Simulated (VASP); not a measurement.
The system is YScO3.

```
Y Sc O
1.0
     3.54899    0.00000    0.00000
    -1.77449    3.07351    0.00000
     0.00000    0.00000   12.19732
Y Sc O
2 2 6
Direct
  0.00000 0.00000 0.50000
  0.00000 0.00000 0.00000
  0.66667 0.33333 0.75000
  0.33333 0.66667 0.25000
  0.66667 0.33333 0.58191
  0.66667 0.33333 0.91809
  0.00000 0.00000 0.75000
  0.00000 0.00000 0.25000
  0.33333 0.66667 0.41809
  0.33333 0.66667 0.08191
```

The cell comes from a database or a generator and needn't be the stable form of this composition.

Base run:

- Program: VASP 6.6.1
- Functional: PBEsol
- Potentials or basis: VASP PAW PBE potentials, release 64 (Y_sv, Sc_sv, O)
- Cutoff: 700 eV
- k mesh: 6 × 6 × 2
- Occupations: gaussian, width 0.02 eV
- Spin: no spin polarisation

Its results: band gap on the k mesh 3.20 eV, direct; pressure 0.0 GPa; largest force 0.004 eV/Å.

Question: The run is repeated on the same cell with these changes: functional from PBEsol to r2SCAN; cutoff from 700 eV to 520 eV. What comes out?

Answer: Band gap on the k mesh 3.72 eV, direct; pressure 3.4 GPa; largest force 0.052 eV/Å.

r2SCAN gives the wider gap, since meta-GGAs in the generalised Kohn-Sham scheme recover part of the derivative discontinuity.

Caveats: the PAW data sets were made with another functional, which shifts forces and pressure a little.

A k mesh can miss the band edges.

Wall time of the runs with 10 atoms in the input: PBEsol single point, 3.5 min; r2SCAN single point, 13 min. They ran on one MPI rank of Intel Xeon 6975P-C (Granite Rapids). Launch command: `mpirun -np 1 vasp_std > vasp.out`. Each time covers all that its run computed. The hosts were shared with other jobs.
